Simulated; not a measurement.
# CaHCl polymorphs, one row open

These are results of an electronic-structure code, DFT PBE, scalar-relativistic, plane waves, PAW, not measurements. All cells share a 420 eV cutoff and Γ-centred k meshes spaced at most about 0.3 Å⁻¹ (2π included). No spin polarisation.

These are static total energies at zero pressure. Rows are sorted by volume; energies count from the lowest form computed. Coordination counts Cl or H atoms around Ca (for each partner element, those within 1.25 times its shortest distance or 1.15 times the sum of covalent radii, where it is the nearest in units of that sum or under 1.3).

| row | form | source | atoms | coordination | V (Å³/atom) | gap on mesh (eV) | ΔE (meV/atom) |
| --- | --- | --- | --- | --- | --- | --- | --- |
| 1 | P6_3/mmc | invented | 6 | Ca 9 | 17.4 | 3.73 | ? |
| 2 | P-6m2 | invented | 3 | Ca 9 | 17.4 | 3.56 | 78 |
| 3 | P4/nmm | COD | 6 | Ca 8 | 18.1 | 3.91 | 0 |
| 4 | I4/mmm | invented | 6 | Ca 8 | 19.2 | 2.76 | 111 |
| 5 | Cmcm | invented | 6 | Ca 8 | 20.0 | 2.90 | 133 |
| 6 | C2/m | invented | 6 | Ca 7 | 20.8 | 4.13 | 61 |

The cell of row 1:

```
Ca H Cl
1.0
     3.84535    0.00000    0.00000
    -1.92268    3.33017    0.00000
     0.00000    0.00000    8.16954
Ca H Cl
2 2 2
Direct
  0.33333 0.66667 0.25000
  0.66667 0.33333 0.75000
  0.33333 0.66667 0.75000
  0.66667 0.33333 0.25000
  0.00000 0.00000 0.00000
  0.00000 0.00000 0.50000
```

Question: Estimate the missing energy, and say where the row ranks.

Answer: 69 meV/atom, which puts it above row 6 and below row 2. Counting Cl or H atoms around Ca, row 1 has Ca 9 and the lowest form (row 3) has Ca 8.

The lowest form is a structure that the Crystallography Open Database (COD) lists.

No dispersion correction is applied, so the spacing and binding between layers, chains or molecules are poorly described (P4/nmm, I4/mmm), and this can change margins and order among such cells. Kohn–Sham gaps at this level usually fall short of measured ones. With hydrogen, zero-point motion can shift such differences by 10 meV/atom or more. Cells relaxed within their symmetry can be saddle points. Some types were kept out of the candidates beforehand, so the set may lack a known form.
